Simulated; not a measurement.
Mechanical response of Sr (P6_3/mmc)

```
CELL_PARAMETERS angstrom
4.30748 0.00000 0.00000
-2.15374 3.73039 0.00000
0.00000 0.00000 7.11428
ATOMIC_POSITIONS crystal
Sr 0.33333 0.66667 0.25000
Sr 0.66667 0.33333 0.75000
```

Level of theory, where no other is named: r²SCAN, all-electron LAPW, scalar-relativistic. k mesh 12×12×6, strains of ±0.008, Fermi-Dirac smearing of 0.050 eV, basis error target 0.5 meV/atom. The cell was relaxed by PAW under this functional. The structure is one entry of a database and needn't be the stable phase.

The cell is hexagonal and carries a residual pressure of 0.00 GPa at this level. Each strain component that symmetry leaves independent is applied at ±0.008, the ions relax wherever a strain frees them, and the stress (tension positive, GPa) is read. Shears are engineering strains, γ = 2ε.

| strain | size | σxx | σyy | σzz | σyz | σxz | σxy |
| --- | --- | --- | --- | --- | --- | --- | --- |
| xx | -0.008 | -0.1657 | -0.0801 | -0.0258 | 0.0000 | 0.0000 | 0.0000 |
| xx | +0.008 | 0.1633 | 0.0849 | 0.0397 | 0.0000 | 0.0000 | 0.0000 |
| zz | -0.008 | -0.0328 | -0.0328 | -0.2432 | 0.0000 | 0.0000 | 0.0000 |
| zz | +0.008 | 0.0333 | 0.0333 | 0.2552 | 0.0000 | 0.0000 | 0.0000 |
| yz | -0.008 | 0.0025 | 0.0038 | 0.0052 | -0.0433 | 0.0000 | 0.0000 |
| yz | +0.008 | 0.0025 | 0.0038 | 0.0052 | 0.0433 | 0.0000 | 0.0000 |

A central difference gives one constant, for example C11 ≈ (0.1633 − (-0.1657))/(0.016) = 20.6 GPa; the program then imposes the crystal's symmetry on the whole matrix.

(1) What are the independent elastic constants?

(2) Is the crystal stable against homogeneous strain?

(3) What moduli does a random aggregate of grains have?

(4) With the density of 2.546 g/cm³, how fast does sound travel, and what Debye temperature follows?

(5) How far do the constants move if PAW replaces LAPW in the same cell?

(6) How do the constants change if the ions are clamped to the homogeneous strain?

Answers

(1) C11 = 20.6, C12 = 10.3, C13 = 4.1, C33 = 31.1, C44 = 5.4 GPa.

(2) The least eigenvalue of the 6×6 matrix is 5.1 GPa, so yes.

(3) Voigt and Reuss bounds: B from 12.1 to 12.1 and G from 6.0 to 6.8 GPa; their means are B = 12.1 and G = 6.4 GPa. Then E = 9BG/(3B + G) = 16.3 GPa, ν = (3B − 2G)/(6B + 2G) = 0.276 and B/G = 1.90, on the ductile side of Pugh's 1.75 (a rule of thumb).

(4) 

```json
{"direction": "x", "slow (m/s)": "1419", "middle (m/s)": "1458", "fast (m/s)": "2842"}
{"direction": "y", "slow (m/s)": "1419", "middle (m/s)": "1458", "fast (m/s)": "2842"}
{"direction": "z", "slow (m/s)": "1458", "middle (m/s)": "1458", "fast (m/s)": "3498"}
```

The mean of v⁻³ over directions and branches gives v_m = 1728 m/s and θ_D = (ħ/k_B) v_m (6π²n)^(1/3) = 134 K, n being atoms per volume. Young's modulus spans 14 to 30 GPa over directions, and the universal anisotropy index is 0.68.

(5) 

```csv
constant,LAPW (GPa),PAW (GPa),difference
C11,20.6,20.5,-0.1
C12,10.3,10.3,0.0
C13,4.1,4.1,0.0
C33,31.1,31.1,0.0
C44,5.4,5.4,0.0
```

(6) Clamped values, with the change against relaxed ions: C11 = 24.6 (+4.1), C12 = 6.3 (-4.1), C13 = 4.1 (+0.0), C33 = 31.1 (+0.0), C44 = 5.4 (+0.0) GPa.

Known limits: responses of metals move with mesh and smearing; elastic stability says nothing of phonons or of other phases; the frozen-core PAW files of the compared runs were fitted under PBE, their cores solved anew for this functional.

Run times: 3 timed runs behind this (r2SCAN elastic-constant; inputs of 2 atoms) needed 3.4 to 13 min of wall time each, on one thread of Arm Neoverse V2. Launch command: `dft run input.yaml --threads 1 --pin off --max-ram 2560MiB --backend cpu --events-out ev --progress --plain --runs-dir out`. The hosts were shared with other jobs. The program was a development build.
